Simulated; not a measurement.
# ZnFe3C (Pm-3m): notebook

One crystal, ZnFe3C, is run at these levels: PBE; tasks: single point.

Program: an electronic-structure code. These are calculated values, not measurements. Logs are shortened: lines on timing, memory, paths and dates and some standing lists are left out, and cuts for length are marked.

### 1 The crystal as given

The structure is cubic, space group Pm-3m (No. 221). Conventional cell: a = 3.773 Å, b = 3.773 Å, c = 3.773 Å, α = 90.00°, β = 90.00°, γ = 90.00°. Around Zn (site symmetry m-3m) lie 12 Fe at 2.67 Å. Fe (site symmetry 4/mmm) is surrounded by 2 C at 1.89 Å. Around C (site symmetry m-3m) lie 6 Fe at 1.89 Å.

The cell comes from a database or a generator and needn't be the stable form of this composition.

### 2 Single point, PBE, collinear spin, antiferromagnetic start

The input, input.yaml:

```yaml
crystal:
  lattice:
    - [3.77289, 0.0, 0.0]
    - [0.0, 3.77289, 0.0]
    - [0.0, 0.0, 3.77289]
  atoms:
    - { symbol: Zn, position: [0.0, 0.0, 0.0] }
    - { symbol: Fe, position: [0.5, 0.5, 0.0], spin: 3.0 }
    - { symbol: Fe, position: [0.0, 0.5, 0.5], spin: -3.0 }
    - { symbol: Fe, position: [0.5, 0.0, 0.5], spin: 3.0 }
    - { symbol: C, position: [0.5, 0.5, 0.5] }
hamiltonian:
  xc: pbe
  pseudopotentials: { kind: paw }
magnetization:
  spin_polarized: true
kpoints:
  mp_grid: { grid: [7, 7, 7] }
scf:
  occupations: { method: fermi_dirac, width: 0.05 }
output:
  forces: true
  stress: true
  eigenvalues: true
  write_density: true
  write_potential: true
  elf: true
  volumetric_format: npy
```

Potentials or basis: built-in PAW.

The run is started by

```console
dft run input.yaml --threads 2 --pin off --max-ram 5632MiB --backend cpu --events-out ev --progress --plain --runs-dir out
```

The program printed:

```text
Warning: RAYON_NUM_THREADS=2 ignored (pool sized by the plan → 2); use --threads N
Engine: dft, x86_64-unknown-linux-gnu
Pseudopotentials: kind: paw
Pseudopotential: Zn, paw, valence charge 12, recommended cutoff 420 eV (normal), Zn.paw
Pseudopotential: Fe, paw, valence charge 16, recommended cutoff 420 eV (normal), Fe.paw
Pseudopotential: C, paw, valence charge 4, recommended cutoff 420 eV (normal), C.paw
Functional definition: PBE
  parameter kappa = 0.804
  parameter beta = 0.06672455060314922
  exchange = pbe_x(kappa = kappa, mu = beta*pi^2/3)
  correlation = pbe_c(beta = beta)
Crystal: 5 atoms, lattice volume = 53.706 Å³
Basis set: ecut = 420 eV, 1021 PW (Γ), exchange–correlation on 54×54×54 points (8 copies of the dense FFT grid, shifted against one another)
Bands: 44, of which v1, the nominal top of the filled ones, is band 32 counted from 1 (31 counted from 0)
Symmetry: 16 space group operations
Space group: P4/mmm (ITA 123), of the structure as read, at distance tolerance 3.8e-5 Å
Magnetic group: BNS 123.339 (UNI 999), of the structure as read, at distance tolerance 3.8e-5 Å
k-points: 40 of 343
Non-local potential: Zn, projectors of the file, l = 0: 2, l = 1: 2, l = 2: 3, l = 3: 1
Non-local potential: Fe, projectors of the file, l = 0: 3, l = 1: 2, l = 2: 3, l = 3: 1
Non-local potential: C, projectors of the file, l = 0: 2, l = 1: 2, l = 2: 1
PAW form: soft (Blöchl's): semilocal exchange-correlation on the pseudo side does not see the compensation charge
PAW one-centre angular grid: Zn, 590 points (default); XC on 64 Gauss nodes
PAW one-centre angular grid: Fe, 590 points (default); XC on 64 Gauss nodes
PAW one-centre angular grid: C, 110 points (default); XC on 64 Gauss nodes
Initial density: superposition of atomic densities (chi_scale 0.1, normalization cell, long waves kept (reshape's long-wave potential 0.00 eV rms))
Starting moments: Σ|m| = 9 μB on 3 of 5 sites
Initial wavefunctions: pseudopotential atomic-orbital guess
Functional: x = pbe(κ = 0.804, μ = 0.2195149727645171), c = pbe(β = 0.06672455060314922)
SCF iter   1: F=—  HF=-17011.352540 eV  |F-HF|=—  |Δ(HF+E_count)|=         —  Δρ=7.79e-2 (↑7.79e-2 ↓7.55e-2)  dr2=9.16e0  dr2_m=1.24e0  M=2.380 μB ∫|m|=6.978 μB  β_m=0.30  ethr=3.10e-3  ⟨swp⟩=5.6  Hψ=12080  notcnv=0  defer=8
Mixer restart at iter 1: flushing history
preconditioner: auto → Kerker (q_TF=auto, 2.809 Å⁻¹)  [metal: Δε(μ)=0.012 eV  Ē_g=9.164 eV  σ=0.050 eV  W_gap=0.06  n_scr=18 (ndim 8)  ℏωp=32.0 eV  f_vac=0.000  D(μ)=5.24/eV (n_scr^D=80)]
spin=Collinear: Kerker preconditioning applied to the charge; magnetization (m = ρ↑ − ρ↓) channel mixes plain (no charge-response kernel on spin).
SCF iter   2: F=—  HF=-17009.566178 eV  |F-HF|=—  |Δ(HF+E_count)|=    1.79e0  Δρ=4.67e-2 (↑4.45e-2 ↓4.67e-2)  dr2=2.98e0  dr2_m=6.87e-1  M=2.551 μB ∫|m|=6.928 μB  β_m=0.46  ethr=3.10e-3  ⟨swp⟩=2.2  Hψ=6127  notcnv=0  defer=234
SCF iter   3: F=—  HF=-17010.581623 eV  |F-HF|=—  |Δ(HF+E_count)|=    1.02e0  Δρ=4.42e-2 (↑4.42e-2 ↓4.26e-2)  dr2=6.72e-1  dr2_m=8.56e-1  M=2.661 μB ∫|m|=6.129 μB  β_m=0.73  ethr=3.10e-3  ⟨swp⟩=2.4  Hψ=4965  notcnv=0  defer=234
SCF iter   4: F=—  HF=-17011.476800 eV  |F-HF|=—  |Δ(HF+E_count)|=         —  Δρ=7.87e-2 (↑7.87e-2 ↓7.65e-2)  dr2=2.60e-1  dr2_m=2.92e0  M=3.560 μB ∫|m|=4.797 μB  β_m=0.73  ethr=1.05e-3  ⟨swp⟩=2.8  Hψ=5470  notcnv=0  defer=234
Mixer restart at iter 4: flushing history
SCF iter   5: F=—  HF=-17011.511439 eV  |F-HF|=—  |Δ(HF+E_count)|=   3.46e-2  Δρ=6.83e-2 (↑6.83e-2 ↓6.24e-2)  dr2=1.84e-1  dr2_m=2.08e0  M=3.916 μB ∫|m|=4.440 μB  β_m=0.27  ethr=4.06e-4  ⟨swp⟩=2.4  Hψ=6332  notcnv=0  defer=241
SCF iter   6: F=—  HF=-17011.481861 eV  |F-HF|=—  |Δ(HF+E_count)|=         —  Δρ=4.17e-2 (↑3.03e-2 ↓4.17e-2)  dr2=1.64e-1  dr2_m=5.84e-1  M=4.035 μB ∫|m|=4.690 μB  β_m=0.86  ethr=2.87e-4  ⟨swp⟩=3.0  Hψ=6879  notcnv=0  defer=241
Mixer restart at iter 6: flushing history
SCF iter   7: F=—  HF=-17011.544651 eV  |F-HF|=—  |Δ(HF+E_count)|=   6.28e-2  Δρ=3.13e-2 (↑3.13e-2 ↓1.86e-2)  dr2=2.67e-1  dr2_m=2.32e-1  M=4.107 μB ∫|m|=4.819 μB  β_m=0.93  ethr=2.57e-4  ⟨swp⟩=3.1  Hψ=8024  notcnv=0  defer=240
SCF iter   8: F=—  HF=-17011.598488 eV  |F-HF|=—  |Δ(HF+E_count)|=   5.38e-2  Δρ=2.49e-2 (↑1.84e-2 ↓2.49e-2)  dr2=5.51e-1  dr2_m=4.32e-2  M=4.056 μB ∫|m|=4.761 μB  β_m=0.81  ethr=2.57e-4  ⟨swp⟩=3.3  Hψ=9435  notcnv=0  defer=243
SCF iter   9: F=—  HF=-17011.424817 eV  |F-HF|=—  |Δ(HF+E_count)|=   1.74e-1  Δρ=3.86e-3 (↑3.86e-3 ↓2.23e-3)  dr2=1.04e-2  dr2_m=7.54e-4  M=4.097 μB ∫|m|=4.832 μB  β_m=0.70  ethr=2.57e-4  ⟨swp⟩=3.1  Hψ=8055  notcnv=0  defer=238
SCF iter  10: F=—  HF=-17011.423447 eV  |F-HF|=—  |Δ(HF+E_count)|=   1.37e-3  Δρ=1.13e-3 (↑1.04e-3 ↓1.13e-3)  dr2=2.14e-3  dr2_m=2.73e-4  M=4.101 μB ∫|m|=4.837 μB  β_m=0.78  ethr=1.62e-5  ⟨swp⟩=2.1  Hψ=6953  notcnv=0  defer=238
SCF iter  11: F=—  HF=-17011.423418 eV  |F-HF|=—  |Δ(HF+E_count)|=   2.88e-5  Δρ=1.61e-3 (↑3.97e-4 ↓1.61e-3)  dr2=1.76e-3  dr2_m=2.08e-4  M=4.100 μB ∫|m|=4.832 μB  β_m=0.89  ethr=3.34e-6  ⟨swp⟩=2.2  Hψ=4825  notcnv=0  defer=238
SCF iter  12: F=—  HF=-17011.423809 eV  |F-HF|=—  |Δ(HF+E_count)|=   3.92e-4  Δρ=9.02e-4 (↑5.05e-4 ↓9.02e-4)  dr2=5.75e-4  dr2_m=7.52e-5  M=4.100 μB ∫|m|=4.831 μB  β_m=0.73  ethr=2.74e-6  ⟨swp⟩=2.0  Hψ=5088  notcnv=0  defer=238
SCF iter  13: F=—  HF=-17011.423629 eV  |F-HF|=—  |Δ(HF+E_count)|=   1.80e-4  Δρ=2.04e-4 (↑1.19e-4 ↓2.04e-4)  dr2=4.94e-5  dr2_m=1.90e-6  M=4.100 μB ∫|m|=4.832 μB  β_m=0.83  ethr=8.98e-7  ⟨swp⟩=2.0  Hψ=4599  notcnv=0  defer=238
SCF iter  14: F=—  HF=-17011.423570 eV  |F-HF|=—  |Δ(HF+E_count)|=   5.86e-5  Δρ=8.74e-5 (↑5.31e-5 ↓8.74e-5)  dr2=8.88e-6  dr2_m=2.41e-7  M=4.100 μB ∫|m|=4.832 μB  β_m=0.92  ethr=7.72e-8  ⟨swp⟩=2.0  Hψ=4945  notcnv=0  defer=238
SCF iter  15: F=—  HF=-17011.423571 eV  |F-HF|=—  |Δ(HF+E_count)|=   7.62e-7  Δρ=4.37e-5 (↑2.22e-5 ↓4.37e-5)  dr2=1.96e-6  dr2_m=7.99e-8  M=4.100 μB ∫|m|=4.832 μB  β_m=0.91  ethr=1.39e-8  ⟨swp⟩=1.2  Hψ=3558  notcnv=0  defer=238
SCF iter  16: F=—  HF=-17011.423571 eV  |F-HF|=—  |Δ(HF+E_count)|=   2.18e-7  Δρ=1.13e-5 (↑1.13e-5 ↓1.09e-5)  dr2=2.59e-7  dr2_m=2.07e-9  M=4.100 μB ∫|m|=4.832 μB  β_m=0.96  ethr=3.06e-9  ⟨swp⟩=2.3  Hψ=4678  notcnv=0  defer=238
SCF iter  17: F=—  HF=-17011.423571 eV  |F-HF|=—  |Δ(HF+E_count)|=   1.64e-8  Δρ=4.11e-6 (↑4.11e-6 ↓4.01e-6)  dr2=3.42e-8  dr2_m=2.56e-10  M=4.100 μB ∫|m|=4.832 μB  β_m=0.89  ethr=4.05e-10  ⟨swp⟩=1.4  Hψ=3614  notcnv=0  defer=238
SCF iter  18: F=-17011.423571 eV  HF=-17011.423571 eV  |F-HF|=2.30e-8  |Δ(HF+E_count)|=  7.49e-10  Δρ=4.23e-6 (↑2.14e-6 ↓4.23e-6)  dr2=2.44e-8  dr2_m=6.40e-10  M=4.100 μB ∫|m|=4.832 μB  ethr=5.35e-11  ⟨swp⟩=11.8  Hψ=22477  notcnv=0
SCF 1 converged in 18 iterations: F = -17011.423571 eV  dr2 = 2.44e-8
SCF converged after 18 iterations
Magnetization: 4.0999 μB (34.0499 up, 29.9501 down)
Absolute magnetization: 4.8308 μB (∫|ρ↑−ρ↓|, with the PAW one-centre terms)
Spin contamination: 0.0820 ħ² per cell (⟨S²⟩ above its minimum at these occupations)
Per-site moments (μB) at R_I (Å): [(-0.06489828739096032, 1.1004823927642517), (1.3476292458008992, 0.7781585625), (1.3476090607556737, 0.7781585625), (1.3476292458009005, 0.7781585625), (-0.12318483182524442, 0.7781585625)]
Free energy (F): -17011.423571 eV
Harris-Foulkes:  -17011.423571 eV  (|F-HF|=2.30e-8)
Internal energy: -17011.392464 eV  (E = F + TS)
E sigma→0 (E₀):  -17011.408017 eV
Entropy (-TS):   -0.031107 eV (-6.221 meV/atom)
Fermi energy:    16.257657 eV
--- Per-component energies (eV) ---
  E_band       = -606.726788
  E_kinetic    = 1279.184803
  E_local      = -8261.513147  (includes V_loc(G=0)·N_el)
  E_nonlocal   = 1288.282895
  E_hartree    = 3473.310591
  E_xc         = -541.890576
  E_vxc        = -571.015750  (∫ρ·V_xc dr)
  E_paw        = -6018.913101  (= ΣΔE_a)
  E_vpaw       = -1288.290887  (= ΣTr[D̂ρ^β])
  E_aug_tail   = 0.002459  (compensation charges beyond the density's cutoff)
  E_ewald      = -8229.856388
  E_smearing   = -0.031107  (= −TS)
  E_closure    = -0.000000  (closes the sum)
  Σ components = -17011.423571   (vs F -17011.423571, Δ=0.00e0)
--- Forces (eV/Å), atoms counted from 1 ---
  atom   1  Zn     0.00000000     0.00000000     0.00000000
  atom   2  Fe     0.00000000    -0.00000000     0.00000000
  atom   3  Fe     0.00000000     0.00000000     0.00000000
  atom   4  Fe     0.00000000     0.00000000     0.00000000
  atom   5  C     -0.00000000     0.00000000     0.00000000
  max |Σ_I F_I| component: 8.01e-29 eV/Å
--- Stress (GPa, compression-positive) ---
       -0.955124      -0.000000       0.000000
       -0.000000      -0.955569       0.000000
        0.000000       0.000000      -0.955569
  P = ⅓ Tr σ = -0.9554 GPa (-9.554 kbar)
--- Band table (eV; the first three rows and the last of 80) ---
  k-point 0 ↑: bands = ["-71.5650", "-71.5266", "-71.5266", "-37.7016", "-37.7016", "-37.7016", "-37.6146", "-37.6146", "-37.6146", "-37.5246", "-37.5246", "-37.5246", "2.6069", "8.9156", "9.1954", "9.1954", "9.3611", "9.3611", "9.3611", "12.7960", "12.7960", "12.7960", "13.1555", "13.1555", "13.1555", "13.4593", "13.4593", "14.8091", "14.8092", "14.8092", "15.1319", "15.1320", "16.0244", "16.0467", "16.0467", "16.0467", "20.0972", "20.8820", "20.8820", "20.8820", "23.2601", "23.2601", "28.7943", "28.7943"]
  k-point 1 ↑: bands = ["-71.5634", "-71.5283", "-71.5266", "-37.6969", "-37.6969", "-37.6940", "-37.6158", "-37.6158", "-37.6149", "-37.5327", "-37.5280", "-37.5280", "2.7525", "9.0073", "9.2197", "9.2541", "9.3667", "9.3667", "9.3726", "12.2983", "12.5750", "12.5750", "12.8111", "13.2160", "13.2160", "13.4416", "13.5624", "14.7703", "14.8236", "14.8236", "15.1307", "15.2510", "15.9342", "16.0469", "16.2137", "16.2137", "19.9238", "20.7378", "21.0800", "21.0800", "23.3226", "24.3054", "27.8935", "28.0686"]
  k-point 2 ↑: bands = ["-71.5588", "-71.5328", "-71.5266", "-37.6848", "-37.6848", "-37.6731", "-37.6199", "-37.6199", "-37.6156", "-37.5548", "-37.5361", "-37.5361", "3.1246", "8.9713", "9.2737", "9.3788", "9.3788", "9.3985", "9.5452", "11.2552", "12.2666", "12.2666", "12.8478", "13.0459", "13.1892", "13.1892", "13.8460", "14.6803", "14.8111", "14.8111", "14.9374", "15.1222", "15.6853", "16.0474", "16.6466", "16.6466", "19.9389", "20.6327", "21.5100", "21.5100", "23.5310", "26.2863", "26.3690", "26.9787"]
  k-point 39 ↓: bands = ["-69.8351", "-69.8331", "-69.8331", "-36.4748", "-36.2230", "-36.2230", "-35.8416", "-35.8406", "-35.8405", "-35.7008", "-35.7008", "-35.6998", "5.1918", "8.8282", "8.8282", "8.9339", "9.5921", "9.5921", "10.0597", "10.1167", "10.1168", "11.5414", "14.4253", "14.6951", "14.6951", "15.3661", "15.3661", "15.4782", "15.5758", "15.5758", "15.7577", "17.1127", "17.1127", "17.4286", "17.5723", "17.5723", "19.8870", "19.8870", "19.9304", "20.7001", "26.9310", "27.4389", "27.4389", "30.0390"]
```

Run time: 20 s. Hardware: 2 threads of Intel Xeon Platinum 8259CL at 2.50GHz (Skylake/Cascade Lake), shared host; peak memory 0.55 GiB.

What came out:

- Free energy: -17011.4236 eV
- Pressure: -1.0 GPa
- Band gap on the k mesh: none (metal or under the smearing width)
- Net moment: 4.10 μB per cell
- Absolute moment: 4.83 μB per cell
- Site moments: Zn -0.06; Fe +1.35; C -0.12 μB

Levels at points of the mesh, in eV from the Fermi level:
Spin up:
| k point | band 30 | band 31 | band 32 | band 33 | band 34 | band 35 | band 36 | band 37 | band 38 | band 39 |
| --- | --- | --- | --- | --- | --- | --- | --- | --- | --- | --- |
| (0.00, 0.00, 0.00) | -1.45 | -1.13 | -1.13 | -0.23 | -0.21 | -0.21 | -0.21 | 3.84 | 4.62 | 4.62 |
Spin down:
| k point | band 26 | band 27 | band 28 | band 29 | band 30 | band 31 | band 32 | band 33 | band 34 | band 35 |
| --- | --- | --- | --- | --- | --- | --- | --- | --- | --- | --- |
| (0.00, 0.00, 0.00) | -1.86 | -1.86 | 0.04 | 0.04 | 0.49 | 0.49 | 0.49 | 1.24 | 1.32 | 1.32 |

Caveat: the starting moments weren't kept.

### 3 Single point, PBE, collinear spin, ferrimagnetic start

input.yaml, as its differences from that of step 2:

```diff
@@ -8,3 +8,3 @@
     - { symbol: Fe, position: [0.5, 0.5, 0.0], spin: 3.0 }
-    - { symbol: Fe, position: [0.0, 0.5, 0.5], spin: -3.0 }
+    - { symbol: Fe, position: [0.0, 0.5, 0.5], spin: -1.5 }
     - { symbol: Fe, position: [0.5, 0.0, 0.5], spin: 3.0 }
@@ -24,5 +24 @@
   eigenvalues: true
-  write_density: true
-  write_potential: true
-  elf: true
-  volumetric_format: npy
```

Potentials or basis: built-in PAW.

The run is started by

```console
dft run input.yaml --threads 2 --pin off --max-ram 5632MiB --backend cpu --events-out ev --progress --plain --runs-dir out
```

Run time: 14 s. Hardware: 2 threads of Intel Xeon Platinum 8259CL at 2.50GHz (Skylake/Cascade Lake), shared host; peak memory 0.54 GiB.

Results (log left out):

- Free energy: -17011.4236 eV
- Pressure: -1.0 GPa
- Band gap on the k mesh: none (metal or under the smearing width)
- Net moment: 4.10 μB per cell
- Absolute moment: 4.83 μB per cell
- Site moments: Zn -0.06; Fe +1.35; C -0.12 μB

Levels at points of the mesh, in eV from the Fermi level:
Spin up:
```
           k point  band 32  band 33  band 34  band 35  band 36  band 37
(0.00, 0.00, 0.00)    -1.13    -0.23    -0.21    -0.21    -0.21     3.84
```
Spin down:
| k point | band 27 | band 28 | band 29 | band 30 | band 31 | band 32 | band 33 | band 34 |
| --- | --- | --- | --- | --- | --- | --- | --- | --- |
| (0.00, 0.00, 0.00) | -1.86 | 0.04 | 0.04 | 0.49 | 0.49 | 0.49 | 1.24 | 1.32 |

Caveat: the starting moments weren't kept.

### 4 Single point, PBE, collinear spin, random start

The input, input.yaml:

```yaml
crystal:
  lattice:
    - [3.77289, 0.0, 0.0]
    - [0.0, 3.77289, 0.0]
    - [0.0, 0.0, 3.77289]
  atoms:
    - { symbol: Zn, position: [0.0, 0.0, 0.0] }
    - { symbol: Fe, position: [0.5, 0.5, 0.0], spin: -2.27 }
    - { symbol: Fe, position: [0.0, 0.5, 0.5], spin: 0.26 }
    - { symbol: Fe, position: [0.5, 0.0, 0.5], spin: -0.76 }
    - { symbol: C, position: [0.5, 0.5, 0.5] }
hamiltonian:
  xc: pbe
  pseudopotentials: { kind: paw }
magnetization:
  spin_polarized: true
kpoints:
  mp_grid: { grid: [7, 7, 7] }
scf:
  occupations: { method: fermi_dirac, width: 0.05 }
output:
  forces: true
  stress: true
  eigenvalues: true
  write_density: true
  write_potential: true
  elf: true
  volumetric_format: npy
```

The run is started by

```console
dft run input.yaml --threads 2 --pin off --max-ram 5632MiB --backend cpu --events-out ev --progress --plain --runs-dir out
```

Run time: 29 s. Hardware: 2 threads of Intel Xeon Platinum 8259CL at 2.50GHz (Skylake/Cascade Lake), shared host; peak memory 0.61 GiB.

The run converged. Its results:

- Free energy: -17011.4236 eV
- Pressure: -1.0 GPa
- Band gap on the k mesh: none (metal or under the smearing width)
- Net moment: -4.10 μB per cell
- Absolute moment: 4.83 μB per cell
- Site moments: Zn +0.06; Fe -1.35; C +0.12 μB

Levels at points of the mesh, in eV from the Fermi level:
Spin up:
```
           k point  band 27  band 28  band 29  band 30  band 31  band 32  band 33  band 34
(0.00, 0.00, 0.00)    -1.86     0.04     0.04     0.49     0.49     0.49     1.24     1.32
```
Spin down:
```csv
k point,band 30,band 31,band 32,band 33,band 34,band 35,band 36,band 37,band 38,band 39
"(0.00, 0.00, 0.00)",-1.45,-1.13,-1.13,-0.23,-0.21,-0.21,-0.21,3.84,4.62,4.62
```

Caveat: the starting moments weren't kept.

### 5 Single point, PBE, non-collinear spin, random start

The input, input.yaml:

```yaml
crystal:
  lattice:
    - [3.77289, 0.0, 0.0]
    - [0.0, 3.77289, 0.0]
    - [0.0, 0.0, 3.77289]
  atoms:
    - { symbol: Zn, position: [0.0, 0.0, 0.0] }
    - { symbol: Fe, position: [0.5, 0.5, 0.0], spin: 2.27, spin_axis: [0.684, 2.162, -0.099] }
    - { symbol: Fe, position: [0.0, 0.5, 0.5], spin: 0.26, spin_axis: [-0.024, 0.142, -0.216] }
    - { symbol: Fe, position: [0.5, 0.0, 0.5], spin: 0.76, spin_axis: [-0.214, -0.632, 0.363] }
    - { symbol: C, position: [0.5, 0.5, 0.5] }
hamiltonian:
  xc: pbe
  pseudopotentials: { kind: paw }
magnetization:
  noncollinear: true
  spin_orbit: false
kpoints:
  mp_grid: { grid: [5, 5, 5] }
scf:
  occupations: { method: fermi_dirac, width: 0.05 }
output:
  forces: true
  stress: true
  eigenvalues: true
```

The run is started by

```console
dft run input.yaml --threads 2 --pin off --max-ram 5632MiB --backend cpu --events-out ev --progress --plain --runs-dir out
```

It took 64 s on 2 threads of Intel Xeon Platinum 8259CL at 2.50GHz (Skylake/Cascade Lake), shared host; peak memory 0.59 GiB.

It converged, with:

| Item | Value |
| --- | --- |
| Free energy | -17011.4268 eV |
| Pressure | -1.1 GPa |
| Band gap on the k mesh | none (metal or under the smearing width) |
| Net moment | 4.05 μB per cell |
| Absolute moment | 4.80 μB per cell |

Levels at points of the mesh, in eV from the Fermi level:
```tsv
k point	band 62	band 63	band 64	band 65	band 66	band 67
(0.00, 0.00, 0.00)	-0.22	-0.22	0.02	0.02	0.46	0.46
```

Moments on the atoms (μB; x, y, z):
```
Zn  -0.01 -0.04 -0.01
Fe   0.21  1.32  0.28
Fe   0.21  1.32  0.28
Fe   0.21  1.32  0.28
C    0.04  0.23  0.05
```

Caveat: the starting moments weren't kept.

### 6 The runs side by side

```tsv
spin	k mesh	gap on the mesh (eV)	pressure (GPa)	moment (μB)
collinear, antiferromagnetic start	7 × 7 × 7	none	-1.0	4.10
collinear, ferrimagnetic start	7 × 7 × 7	none	-1.0	4.10
collinear, random start	7 × 7 × 7	none	-1.0	4.10
non-collinear, random start	5 × 5 × 5	none	-1.1	4.05
```

Alike in all rows: task single point; level PBE; potentials or basis built-in PAW; cell as given; cutoff (eV) 420; smearing fermi-dirac 0.05 eV.

Every run on the cell as given and a fine mesh finds a metal.

Caveats: the starting moments weren't kept.

Absolute energies hang on the potentials; compare differences alone.
